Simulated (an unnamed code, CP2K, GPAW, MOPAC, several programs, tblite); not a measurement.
What each method gives for CsCaH3 (Pm-3m)

CsCaH3 (Pm-3m) from a database structure, relaxed with r2SCAN in the unnamed code, was computed with several methods. Space group Pm-3m (No. 221), cubic; conventional cell a = 4.604 Å, 19.52 Å³ an atom. Cs is surrounded by 12 H at 3.26 Å; Ca is surrounded by 6 H at 2.30 Å; H is surrounded by 2 Ca at 2.30 Å and 4 Cs at 3.26 Å. No spin polarisation and no zero-point or thermal motion.

```
Cs Ca H
1.0
     4.60425    0.00000    0.00000
     0.00000    4.60425    0.00000
     0.00000    0.00000    4.60425
Cs Ca H
1 1 3
Direct
  0.00000 0.00000 0.00000
  0.50000 0.50000 0.50000
  0.50000 0.00000 0.50000
  0.00000 0.50000 0.50000
  0.50000 0.50000 0.00000
```

Gaps and times are for a single point on this cell; volume and bulk modulus come from each method's own relaxation or energy curve at fixed shape. Times are rough, from shared hosts (Arm Neoverse V1), and each method has its own mesh. GFN1-xTB (tblite): levels, charges or heat of formation failed a check of plausibility, so no values are given. PM6 (MOPAC), PM7 (MOPAC), GFN1-xTB (tblite), GFN2-xTB (tblite) treat a cluster of cells at its zone centre, which samples few k points: where these miss a band edge, the gap comes out too large for that reason alone. Gaps from k meshes are read at a limited set of points (mesh, symmetry points, PBE's band edges), so each method's own least gap may be somewhat smaller. xTB and the PM methods were fitted mostly to molecules, and can miss a solid's gap by electronvolts. Minimal bases can be far off for gaps. GLLB-SC's gap includes the derivative discontinuity. d marks a direct gap, i an indirect one (no mark: not told apart).

| method | kind | gap (eV) | own volume (Å³/atom) | bulk modulus (GPa) | atoms computed | processor time |
| --- | --- | --- | --- | --- | --- | --- |
| PM6 (MOPAC) | semi-empirical | 5.72 | – | – | 40 | – |
| PM7 (MOPAC) | semi-empirical | 7.71 | – | – | 40 | – |
| light PBE (260 eV, its own mesh) | light plane-wave | 3.13 d | – | – | 5 | 0.82 s |
| GFN1-xTB (tblite) | tight binding | – | – | – | 40 | – |
| PBE | semilocal | 3.14 d | 19.74 | 23 | 5 | 2.7 s |
| GFN2-xTB (tblite) | tight binding | 2.96 | – | – | 40 | – |
| r2SCAN | semilocal | 3.64 d | 19.52 | 25 | 5 | 7.5 s |
| PBE/SZV (CP2K) | small basis | 0.76 i | – | – | 5 | – |
| GLLB-SC (GPAW) | model potential | 6.61 | – | – | 5 | – |
| PBE/DZVP (CP2K) | small basis | 2.98 d | 19.21 | 29 | 5 | – |

Against r2SCAN (3.64 eV) the nearest gap at the points sampled is that of PBE (-0.50 eV) and the farthest that of PM7 (MOPAC) (+4.06 eV). r2SCAN is only a yardstick of convenience: semilocal gaps usually lie below measured ones, which GLLB-SC and hybrids aim to mend.

Volumes against r2SCAN's: PBE +1.1 %, PBE/DZVP (CP2K) -1.6 %.

The runs are scalar-relativistic, without spin-orbit coupling.
